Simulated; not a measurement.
# Computed properties of YTe

```xyz
2
Lattice="0.0000 3.0475 3.0475 3.0475 0.0000 3.0475 3.0475 3.0475 0.0000" Properties=species:S:1:pos:R:3 pbc="T T T"
Y     0.0000    0.0000    0.0000
Te    3.0475    3.0475    3.0475
```

Atom numbers follow the list: Y1, Te2.

The cell is COD entry 9008769, as deposited and not checked against the literature; nothing was relaxed.

Spin polarisation is left out, and whether a magnetic state lies lower isn't shown here.

No spin–orbit coupling, which matters for the heavy atoms here.

All numbers are computed: DFT, PBE, all-electron LAPW, scalar-relativistic; DFT, PBE, PAW with the program's default frozen-core files, scalar-relativistic.

For LAPW: a Γ-centred 12×12×12 k mesh, Fermi–Dirac smearing of 0.05 eV, basis error target 0.5 meV/atom, no spin polarisation. PAW takes a cutoff of 420 eV at this cell. The runs share mesh, smearing and spin set-up. Values come from LAPW unless marked.

| Item | Value |
| --- | --- |
| Pressure at this cell | 24.2 kbar |
| Band gap | none: with an odd electron count and no spin polarisation the bands can't all be full, a metal in this set-up (spin order or a larger cell could open a gap) |
| Density of states at the Fermi level (0.2 eV bin) | 1.17 states/eV per cell |
| Löwdin charges (with 0.08 e of the cell spilling out of the atomic basis, so their sizes and signs hang on that basis) | Y1 0.19, Te2 -0.11 e |
| Bader charges (from the PAW run) | Y1 +1.52, Te2 -1.52 e |
| Volume per atom | 28.30 Å³ |

Of two timed runs behind this (inputs of 2 atoms), the shorter took 20 s of wall time and the longer 41 s, on one thread (processor not recorded). Launch command: `dft run input.yaml --threads 1 --pin off --max-ram 2048MiB --backend cpu --events-out ev --progress --plain --runs-dir out`. The program was a development build.
